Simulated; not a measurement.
Here is a calculation.

The input input.yaml:

```yaml
crystal:
  lattice:
    - [2.842, 0.0, 0.0]
    - [0.0, 2.842, 0.0]
    - [0.0, 0.0, 3.809]
  atoms:
    - { symbol: Rh, position: [0.5, 0.5, 0.5] }
    - { symbol: Nb, position: [0.0, 0.0, 0.0] }
hamiltonian:
  xc: lda
  pseudopotentials: { kind: paw }
kpoints:
  mp_grid: { grid: [9, 9, 7] }
scf:
  occupations: { method: fermi_dirac, width: 0.05 }
output:
  forces: true
  stress: true
  eigenvalues: true
relax:
  f_tol: 0.01
  max_steps: 40
  cell: { stress_tol: 0.05 }
```

Potentials or basis: built-in PAW.

The run is started by

```console
$ dft run input.yaml --threads 2 --pin off --max-ram 5632MiB --backend cpu --events-out ev --progress --plain --runs-dir out
```

(1) Predict the space group after relaxing (to 0.05 Å).

(2) Estimate the relaxed volume.

(3) What does it give for the relaxed cell?

Results:

(1) P4/mmm (No. 123).

(2) 14.99 Å³/atom.

(3) a = 2.801 Å, b = 2.801 Å, c = 3.821 Å, α = 90.00°, β = 90.00°, γ = 90.00°.

Caveat: the PAW data sets come from PBE, with cores solved anew for the run's functional, which leaves a small shift of forces and pressure.

The LDA cell relaxation behind this (2 atoms in its input) took 6.4 s (wall time) on 2 threads of Arm Neoverse V2, with a peak memory of 0.32 GiB. The host was shared, so the time is rough. The program was a development build.
